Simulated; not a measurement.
TiS2 under changes of volume

One of the cells (19.139 Å³/atom); the others are scaled copies at fixed shape and fractional positions:

```xyz
3
Lattice="3.4120 0.0000 0.0000 -1.7060 2.9549 0.0000 0.0000 0.0000 5.6950" Properties=species:S:1:pos:R:3 pbc="T T T"
Ti    0.0000    0.0000    0.0000
S     1.7060    0.9850    4.2713
S     0.0000    1.9699    1.4238
```

```yaml
Program: an electronic-structure code
Functional: r2SCAN
Potentials_or_basis: built-in PAW
Cutoff: "500 eV (not typed: the program's choice for these potentials)"
k_mesh: 9 × 9 × 5
Occupations: fermi-dirac, width 0.05 eV
Spin: no spin polarisation
```

```csv
volume (Å³/atom),energy over the lowest point (meV/atom),pressure (GPa),largest force (eV/Å)
17.991,23.38,7.0,0.433
18.374,9.76,4.4,0.164
18.756,2.15,2.0,0.085
19.139,0.00,-0.2,0.315
19.522,?,?,?
19.905,10.05,-3.9,0.727
20.287,21.38,-5.5,0.910
```

Question: What does the run at 19.522 Å³/atom give?

Answer: Energy over the lowest point 2.79 meV/atom; pressure -2.2 GPa; largest force 0.529 eV/Å.

Worked out: A Birch-Murnaghan fit of order 3 (a polynomial in V^(-2/3)) to the other rows has its minimum at 19.11 Å³/atom with B0 = V·E''(V) = 104 GPa and B' = 3.8 at fixed shape and positions, which overstates the stiffness. It gives 2.78 meV/atom at 19.522 Å³/atom, against the run's 2.79, and -dE/dV = -2.1 GPa, against -2.2.

Energies are extrapolated to zero smearing.

Caveats: the PAW data sets come from PBE, with cores solved anew for the run's functional, which leaves a small shift of forces and pressure.

Cost: 7 timed runs behind this (r2SCAN single point; inputs of 3 atoms) needed 1.4 to 1.8 s of wall time each (median 1.4 s), on 2 threads of AMD EPYC 9R45 (Zen 5). Launch command: `dft run input.yaml --threads 2 --pin off --max-ram 5632MiB --backend cpu --events-out ev --progress --plain --runs-dir out`. The hosts were shared, so the times are rough. The program was a development build.
